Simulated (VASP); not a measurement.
A calculation with VASP 6.6.1 of ZrCuSiP (native input, structure from a POSCAR):

The input INCAR:

```
SYSTEM = ZrCuSiP
  PREC = Accurate
  ENCUT = 520
  EDIFF = 1E-6
  ISMEAR = 0
  SIGMA = 0.05
  LREAL = .FALSE.
  LASPH = .TRUE.
  NELM = 60
  ALGO = Normal
  ISIF = 2
  LWAVE = .FALSE.
  LCHARG = .TRUE.
  GGA = RP
  LELF = .TRUE.
  LVHAR = .TRUE.
```

File KPOINTS:

```
Automatic mesh
0
G
  7 7 3
  0 0 0
```

The input POSCAR:

```
ZrCuSiP
1.0
    3.5934840000      0.0000000000      0.0000000000
    0.0000000000      3.5934840000      0.0000000000
    0.0000000000      0.0000000000      9.5263770000
Zr Cu P Si
2 2 2 2
Direct
    0.5000000000      0.0000000000      0.2286170000
    0.0000000000      0.5000000000      0.7713830000
    0.0000000000      0.0000000000      0.5000000000
    0.5000000000      0.5000000000      0.5000000000
    0.5000000000      0.0000000000      0.6718130000
    0.0000000000      0.5000000000      0.3281870000
    0.0000000000      0.0000000000      0.0000000000
    0.5000000000      0.5000000000      0.0000000000
```

Potentials or basis: VASP PAW PBE potentials, release 64 (Zr_sv, Cu, P, Si).

Run with:

```bash
$ cat potpaw_PBE.64/Zr_sv/POTCAR potpaw_PBE.64/Cu/POTCAR potpaw_PBE.64/P/POTCAR potpaw_PBE.64/Si/POTCAR > POTCAR
$ mpirun -np 1 vasp_std > vasp.out
```

The cell comes from a database or a generator and needn't be the stable form of this composition.

Problem. Write the same calculation in another form: ASE script, structure from a P1 CIF.

Solution. As run:

run.py

```python
from ase.calculators.vasp import Vasp
from ase.dft.bandgap import bandgap
from ase.io import read

atoms = read('ZrCuSiP.cif')
calc = Vasp(
    directory='calc',
    xc='rpbe',
    pp='PBE',
    setups='recommended',
    prec='Accurate',
    encut=520,
    ediff=1e-06,
    ismear=0,
    sigma=0.05,
    lreal=False,
    lasph=True,
    nelm=80,
    algo='Normal',
    isif=2,
    lwave=False,
    lcharg=False,
    kpts=[7, 7, 3],
    gamma=True,
    nbands=42,
)
atoms.calc = calc

print('energy (eV):', atoms.get_potential_energy())
print('free energy (eV):', atoms.get_potential_energy(force_consistent=True))
print('forces (eV/A):')
print(atoms.get_forces())
print('stress (eV/A^3, Voigt):', atoms.get_stress())
print('Fermi level (eV):', calc.get_fermi_level())
gap, top, bottom = bandgap(calc)
print('band gap (eV):', gap, 'from (spin, k, band)', top, 'to', bottom)
```

The input ZrCuSiP.cif:

```cif
data_ZrCuSiP
_cell_length_a 3.59348400
_cell_length_b 3.59348400
_cell_length_c 9.52637700
_cell_angle_alpha 90.00000000
_cell_angle_beta 90.00000000
_cell_angle_gamma 90.00000000
_space_group_name_H-M_alt 'P1'
_space_group_name_Hall 'P 1'
_space_group_IT_number 1
loop_
_space_group_symop_operation_xyz
'x,y,z'
loop_
_atom_site_label
_atom_site_type_symbol
_atom_site_symmetry_multiplicity
_atom_site_Wyckoff_symbol
_atom_site_fract_x
_atom_site_fract_y
_atom_site_fract_z
_atom_site_occupancy
Zr1 Zr 1 a 0.5000000000 0.0000000000 0.2286170000 1
Zr2 Zr 1 a 0.0000000000 0.5000000000 0.7713830000 1
Cu1 Cu 1 a 0.0000000000 0.0000000000 0.5000000000 1
Cu2 Cu 1 a 0.5000000000 0.5000000000 0.5000000000 1
P1 P 1 a 0.5000000000 0.0000000000 0.6718130000 1
P2 P 1 a 0.0000000000 0.5000000000 0.3281870000 1
Si1 Si 1 a 0.0000000000 0.0000000000 0.0000000000 1
Si2 Si 1 a 0.5000000000 0.5000000000 0.0000000000 1
```

Potentials or basis: VASP PAW PBE potentials, release 64 (Zr_sv, Cu, P, Si).

Launch:

```bash
$ python run.py
```

Both were run:

|  | native input, structure from a POSCAR | ASE script, structure from a P1 CIF |
| --- | --- | --- |
| Pressure | 2.2 GPa | 2.3 GPa |
| Largest force | 0.086 eV/Å | 0.087 eV/Å |
| Band gap on the k mesh | none (metal or under the smearing width) | none (metal or under the smearing width) |

Keys that steer only the numerical path or the files written may differ.

Caveat: the PAW data sets were made with another functional, which shifts forces and pressure a little.

Of two timed runs behind this (RPBE single point; inputs of 8 atoms), the shorter needed 1.9 min of wall time and the longer 2.5 min, on one MPI rank of Intel Xeon Platinum 8259CL (Skylake/Cascade Lake). The hosts were shared with other jobs, which can slow a run.
